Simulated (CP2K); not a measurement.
Runs of CP2K 2026.2 on C. Symmetry: Fd-3m, No. 227, cubic system. Conventional cell: a = 3.567 Å, b = 3.567 Å, c = 3.567 Å, α = 90.00°, β = 90.00°, γ = 90.00°. Around C (site symmetry -43m) lie 4 C at 1.54 Å. This isn't the form of C at room conditions, which is graphite.

| task | level | potentials or basis | cell | smearing | NGRIDS | EXTRAPOLATION | potentials | optimiser | most steps | gap on the mesh (eV) | pressure (GPa) | relaxed volume (Å³/atom) |
| --- | --- | --- | --- | --- | --- | --- | --- | --- | --- | --- | --- | --- |
| relaxation of cell and atoms | PBE | POTENTIAL_UZH C GTH-PBE-q4; TZVP-MOLOPT-PBE-GTH basis | relaxed | fermi-dirac 0.05 eV | 4 | USE_PREV_P | C GTH-PBE-q4 of POTENTIAL_UZH | BFGS | 40 | 4.51 | 0.0 | (a) |
| relaxation of cell and atoms | revPBE+D3(BJ) | POTENTIAL_UZH C GTH-PBE-q4; TZVP-MOLOPT-PBE-GTH basis | relaxed | fermi-dirac 0.05 eV | 5 | USE_PREV_P | C GTH-PBE-q4 of POTENTIAL_UZH | BFGS | 40 | 4.61 | 0.0 | 5.59 |
| band structure | LDA | GTH_POTENTIALS C GTH-PADE-q4; TZVP-MOLOPT-PBE-GTH basis | as given | fermi-dirac 0.05 eV | 4 | - | C GTH-PADE-q4 of GTH_POTENTIALS | - | - | 4.53 | -11.1 | - |
| single point | LDA | GTH_POTENTIALS C GTH-PADE-q4; TZVP-MOLOPT-PBE-GTH basis | as given | gaussian 0.1 eV | 5 | - | C GTH-PADE-q4 of GTH_POTENTIALS | - | - | 4.53 | -11.1 | - |
| band structure | PBE | POTENTIAL_UZH C GTH-PBE-q4; TZVP-MOLOPT-PBE-GTH basis | as given | fermi-dirac 0.05 eV | 5 | - | C GTH-PBE-q4 of POTENTIAL_UZH | - | - | 4.54 | 3.8 | - |
| single point | PBE | POTENTIAL_UZH C GTH-PBE-q4; TZVP-MOLOPT-PBE-GTH basis | as given | gaussian 0.03 eV | 5 | - | C GTH-PBE-q4 of POTENTIAL_UZH | - | - | 4.54 | 3.8 | - |
| relaxation of cell and atoms | revPBE+D4 | POTENTIAL_UZH C GTH-PBE-q4; TZVP-MOLOPT-PBE-GTH basis | relaxed | fermi-dirac 0.05 eV | 5 | USE_PREV_P | C GTH-PBE-q4 of POTENTIAL_UZH | BFGS | 40 | 4.61 | 0.0 | 5.57 |
| single point | PBE | POTENTIAL_UZH C GTH-PBE-q4; TZVP-MOLOPT-PBE-GTH basis | as given | gaussian 0.029 eV | 5 | - | C GTH-PBE-q4 of POTENTIAL_UZH | - | - | 4.54 | 3.8 | - |
| single point | PBE | POTENTIAL_UZH C GTH-PBE-q4; TZVP-MOLOPT-PBE-GTH basis | as given | gaussian 0.011 eV | 4 | - | C GTH-PBE-q4 of POTENTIAL_UZH | - | - | 4.54 | 3.8 | - |

Alike in all rows: no spin polarisation; k mesh 13 × 13 × 13.

Estimate the missing entries.

(a) 5.72.

Caveats: the basis of atomic orbitals isn't converged, which shifts pressures, moduli and gaps; an odd mesh through Γ misses points on the zone boundary, where band edges often lie (some runs); the run breaks the cell's symmetry a little (some runs); the potentials were made for another functional, which shifts forces and pressure (some runs).

Wall times with 2 atoms in the input: LDA single point, 48 s; LDA band structure, 54 s; PBE band structure, 57 s; PBE single point (3 runs), 56 to 59 s each; revPBE+D3(BJ) cell relaxation, 4.6 min; revPBE+D4 cell relaxation, 4.8 min; PBE cell relaxation, 5.6 min. They ran on one thread of Arm Neoverse V2. Launch command of the longest: `OMP_NUM_THREADS=1 cp2k.psmp -i c_vcrelax.inp -o c_vcrelax.out`. Each time covers all that its run computed. The hosts were shared with other jobs.
